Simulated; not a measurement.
A crystal relaxed with r2SCAN+rVV10 has space group P2_1/m (No. 11) and a = 4.996 Å, b = 3.403 Å, c = 8.817 Å, β = 97.4°.

```json
{"atom": "Xx", "site": "2e", "x": "0.2845", "y": "0.2500", "z": "0.1524"}
{"atom": "S", "site": "2e", "x": "0.4707", "y": "0.2500", "z": "0.6780"}
{"atom": "S", "site": "2e", "x": "0.7619", "y": "0.2500", "z": "0.0501"}
{"atom": "S", "site": "2e", "x": "0.8773", "y": "0.2500", "z": "0.6747"}
```

r2SCAN gives an indirect gap of 0.50 eV, from Γ to B; the least direct gap is 0.51 eV at B. Least and direct gap differ so little that the kind isn't settled. With HSE06 the valence top lies at Γ and the conduction bottom at B, 1.08 eV higher; the smallest vertical gap, at B, is 1.11 eV. Meshes: r2SCAN 6×8×4, HSE06 4×4×2. r2SCAN's ε∞ is 9.8, 12.9 and 6.5 along x, y and z.

Question: Which element is Xx?
A. Hf
B. Zr
C. Ti
D. Sn

Answer: C. Xx is Ti: an 8-atom cell of TiS₃ from a published structure. Ti is surrounded by 8 S at 2.46–2.66 Å; S is surrounded by 1 S at 2.04 Å and 2 Ti at 2.48 Å; S is surrounded by 4 Ti at 2.46–2.66 Å; S is surrounded by 1 S at 2.04 Å and 2 Ti at 2.49 Å.

No spin polarisation; the structure comes from an open crystallographic database, the properties from the calculation.

The meshes of the hybrids are coarse, so their gaps aren't converged to the digits shown.

For a response run the program warns that the ground state's bands aren't all converged, so ε∞ carries an extra error.

Cost: 7 timed runs behind this (inputs of 8 atoms) needed 12 s to 5.4 min of wall time each (median 71 s), on 2 threads of AMD EPYC 7R13 (Zen 3), plus one NVIDIA H100 GPU for 3 of the runs. Of these: r2SCAN single point, 17 s on 2 threads; HSE06 single point, 98 s on one NVIDIA H100 GPU, with 2 threads; r2SCAN+rVV10 relaxation, 2.1 min on 2 threads. Each time covers all that its run computed. The hosts were shared with other jobs. The program was a development build.
